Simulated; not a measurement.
Computed with DFT PBE, scalar-relativistic, plane waves, PAW. Settings: cutoff 420 eV, Γ-centred meshes spaced at most about 0.3 Å⁻¹, and about 0.25 Å⁻¹ or finer for metals (2π included), Gaussian smearing. Collinear spin in cells that started with moments and kept them past the coarse steps, no spin elsewhere.

These are static total energies at zero pressure.

Two relaxed structures of TaRu:

A. (no spin)

```cif
data_structure
_symmetry_space_group_name_H-M 'P4/mmm'
_symmetry_Int_Tables_number 123
_cell_length_a 3.0593
_cell_length_b 3.0593
_cell_length_c 3.4162
_cell_angle_alpha 90.000
_cell_angle_beta 90.000
_cell_angle_gamma 90.000
_cell_volume 31.97
loop_
_atom_site_label
_atom_site_type_symbol
_atom_site_symmetry_multiplicity
_atom_site_Wyckoff_symbol
_atom_site_fract_x
_atom_site_fract_y
_atom_site_fract_z
_atom_site_occupancy
Ta1 Ta 1 d 0.50000 0.50000 0.50000 1
Ru1 Ru 1 a 0.00000 0.00000 0.00000 1
```

B. (site moments under 0.1 μB)

```cif
data_structure
_symmetry_space_group_name_H-M 'Pm-3m'
_symmetry_Int_Tables_number 221
_cell_length_a 3.1734
_cell_length_b 3.1734
_cell_length_c 3.1734
_cell_angle_alpha 90.000
_cell_angle_beta 90.000
_cell_angle_gamma 90.000
_cell_volume 31.96
loop_
_atom_site_label
_atom_site_type_symbol
_atom_site_symmetry_multiplicity
_atom_site_Wyckoff_symbol
_atom_site_fract_x
_atom_site_fract_y
_atom_site_fract_z
_atom_site_occupancy
Ta1 Ta 1 b 0.50000 0.50000 0.50000 1
Ru1 Ru 1 a 0.00000 0.00000 0.00000 1
```

**Question.** Which form is favoured at zero pressure, and by what margin per atom?

**Answer.** A is lower, by 36 meV/atom. A has the tetragonally distorted caesium chloride type, space group P4/mmm (No. 123), 16.0 Å³/atom and no gap on its mesh; B has the caesium chloride type, space group Pm-3m (No. 221), 16.0 Å³/atom and no gap. Counting all near atoms (those within 1.25 times the shortest distance at each site; a plus sign parts nearer from farther groups), A has Ta 8+4+2, Ru 8+4+2 and B has Ta 8+6, Ru 8+6. In A, Ta has 8 Ru at 2.76 Å, 4 Ta at 3.06 Å and 2 Ta at 3.42 Å; around Ru lie 8 Ta at 2.76 Å, 4 Ru at 3.06 Å and 2 Ru at 3.42 Å. In B, Ta is surrounded by 8 Ru at 2.75 Å and 6 Ta at 3.17 Å; Ru is surrounded by 8 Ta at 2.75 Å and 6 Ru at 3.17 Å. Origin: A is a cell as deposited in COD, relaxed; B is a cell as deposited in COD, relaxed.

These runs have no spin–orbit coupling, which can matter for Ta. With atoms moved at random, P4/mmm came back. Other cells relaxed within their symmetry can be saddle points; a later kick test found a lower structure for TaRu Pm-3m.

Of two of the runs behind this (PBE cell relaxation; inputs of 2 atoms), the shorter took 1.9 min of wall time and the longer 2 min, on one thread of Intel Xeon at 2.7 GHz. Launch command: `dft run input.yaml --threads 1 --pin off --max-ram 2560MiB --backend cpu --events-out ev --progress --plain --runs-dir out`. The hosts were shared, so the times are rough. The program was a development build.
